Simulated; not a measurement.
# ScS (Fm-3m), two-dimensional strain map

Method: DFT PBE, scalar-relativistic, plane waves, PAW. Cutoff 420 eV, Γ-centred 16×16×16 k-points, Gaussian smearing of 0.15 eV. No spin polarisation. Energies are free energies at this smearing, counted from the undisturbed cell; pressure is positive in compression.

Reference structure (as given, not relaxed at this level; it stands at 3.2 GPa, and it needn't be the usual structure):

```
Sc S
1.0
     0.00000    2.58300    2.58300
     2.58300    0.00000    2.58300
     2.58300    2.58300    0.00000
Sc S
1 1
Direct
  0.50000 0.50000 0.50000
  0.00000 0.00000 0.00000
```

The cell is strained by p along both x and y and by q along z, fractional coordinates fixed. Points are written (p, q).

Energy above the undisturbed cell in meV/atom (a dash: not computed):

| p \ q | -0.030 | -0.015 | 0.000 | 0.015 | 0.030 |
| --- | --- | --- | --- | --- | --- |
| -0.030 | ? | 64.4 | 52.9 | 48.1 | 48.7 |
| -0.015 | 45.8 | – | ? | – | – |
| 0.000 | 24.8 | – | 0.0 | – | ? |
| 0.030 | 24.3 | – | 5.7 | – | 13.2 |

Question: Fill in the withheld energies.

Answer: (-0.030, -0.030): 83.8; (-0.015, 0.000): 17.9; (0.000, 0.030): 1.4.

Timing: 13 of the runs behind this (PBE single point; inputs of 2 atoms) took 2.2 to 7.4 s of wall time each (median 5.2 s), on one thread (processor not recorded). Launch command: `dft run input.yaml --threads 1 --pin off --max-ram 1228MiB --backend cpu --events-out ev --progress --plain --runs-dir out`. The program was a development build.
